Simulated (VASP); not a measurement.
Wanted: the native input for a VASP 6.6.1 run.

```yaml
Task: single point
Functional: PBE
Potentials_or_basis: VASP PAW PBE potentials, release 64 (Mn_pv, O, H)
Cutoff: 520 eV
k_mesh: 9 × 9 × 6
Occupations: gaussian, width 0.05 eV
Spin: collinear spin, ferromagnetic start
Starting_moments: "[4.0, 0.0, 0.0, 0.0, 0.0] μB"
Further_INCAR_settings: ALGO = Fast; EDIFF = 1e-06; NBANDS = 26
```

The structure of MnH2O2 (Pyrochroite) lies in POSCAR:

```
MnH2O2
3.25
    1.000000000000      0.000000000000      0.000000000000
   -0.500000000000      0.866025403785      0.000000000000
    0.000000000000      0.000000000000      1.378461538462
Mn O H
1 2 2
Direct
    0.0000000000      0.0000000000      0.0000000000
    0.6666666667      0.3333333333      0.7740000000
    0.3333333333      0.6666666667      0.2260000000
    0.6666666667      0.3333333333      0.5540000000
    0.3333333333      0.6666666667      0.4460000000
```

One way to write it, as run:

INCAR

```
PREC = Accurate
ENCUT = 520
EDIFF = 1E-6
ISMEAR = 0
SIGMA = 0.05
LREAL = False
LASPH = True
NELM = 100
ALGO = Fast
ISIF = 2
LWAVE = False
LCHARG = False
ISPIN = 2
MAGMOM = 4 0 0 0 0
LORBIT = 11
LMAXMIX = 4
GGA = PE
NBANDS = 26
```

KPOINTS

```
regular mesh
0
Gamma
  9 9 6
```

Potentials or basis: VASP PAW PBE potentials, release 64 (Mn_pv, O, H).

Command:

```bash
$ cat potpaw_PBE.64/Mn_pv/POTCAR potpaw_PBE.64/O/POTCAR potpaw_PBE.64/H/POTCAR > POTCAR
$ mpirun -np 1 vasp_std > vasp.out
```

Results of the run:

The pressure is 11.2 GPa and the largest force is 1.265 eV/Å. The band gap on the k mesh is 0.29 eV, indirect (least direct gap 0.47 eV) and the net moment is 5.00 μB per cell. The site moments are Mn +4.48; O +0.10; H +0.01 μB and the valence electrons inside the program's atomic spheres are Mn 11.39; O 5.13; H 0.72.

Caveat: an odd mesh through Γ misses points on the zone boundary, where band edges often lie; a cell with one magnetic atom can't hold antiferromagnetic order, which such compounds often take; forces of over 1 eV/Å show positions far from the minimum, so gaps and moduli don't describe the material at rest.

Run time: 48 s on 1 thread of Intel(R) Xeon(R) 6975P-C (Granite Rapids), with other jobs on the host, peak memory 0.23 GiB.
